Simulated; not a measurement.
Relaxing Zr3Au

Level of theory: DFT PBE, scalar-relativistic, plane waves, PAW. Cutoff 420 eV, Γ-centred k mesh, Gaussian smearing, no spin polarisation in the final step.

The start is a database structure of Zr3Au, space group Pm-3n (No. 223).

```yaml
crystal:
  lattice:
    - [5.48600, 0.00000, 0.00000]
    - [0.00000, 5.48600, 0.00000]
    - [0.00000, 0.00000, 5.48600]
  atoms:
    - { symbol: Zr, position: [0.25000, 0.00000, 0.50000] }
    - { symbol: Zr, position: [0.50000, 0.75000, 0.00000] }
    - { symbol: Zr, position: [0.75000, 0.00000, 0.50000] }
    - { symbol: Zr, position: [0.50000, 0.25000, 0.00000] }
    - { symbol: Zr, position: [0.00000, 0.50000, 0.75000] }
    - { symbol: Zr, position: [0.00000, 0.50000, 0.25000] }
    - { symbol: Au, position: [0.00000, 0.00000, 0.00000] }
    - { symbol: Au, position: [0.50000, 0.50000, 0.50000] }
```

Steps on the 8×8×8 mesh (8 atoms). 4 of 5 steps are shown, and the free energy counts from the last. Trial steps that were taken back and renewals of the plane-wave basis can be among the rows.

```tsv
step	ΔF (meV/atom)	V (Å³/atom)	P (GPa)
1	3.0	20.64	2.41
2	13.3	21.94	-4.51
3	0.1	21.08	-0.16
5	0.0	21.05	-0.01
```

A final relaxation ran on a 8×8×8 mesh. The relaxed crystal, Pm-3n (No. 223):

Space group Pm-3n (No. 223). a = 5.522 Å, b = 5.522 Å, c = 5.522 Å, α = 90.00°, β = 90.00°, γ = 90.00°
| atom | site | symmetry | x | y | z |
| --- | --- | --- | --- | --- | --- |
| Zr | 6c | -4m.2 | 0.2500 | 0.0000 | 0.5000 |
| Au | 2a | m-3. | 0.0000 | 0.0000 | 0.0000 |

```yaml
Volume_per_atom: 21.05 Å³
Density: 9.28 g/cm³
Energy_over_the_elements: -0.36 eV/atom
Gap_on_the_8×8×8_mesh: 0 eV (a metal)
```

Formation energies are uncorrected and refer to the elements' standard structures at the same level.

The final run used a 8×8×8 mesh on its 8-atom cell and 0.10 eV smearing. The k mesh leaves about 4 meV/atom of noise in metals. Spin–orbit coupling is left out.

Symmetry constrained the relaxation, so the result can be a saddle point.

Cost: 2 runs of about 2.5 core-minutes in all, on Arm Neoverse V1 (shared hosts).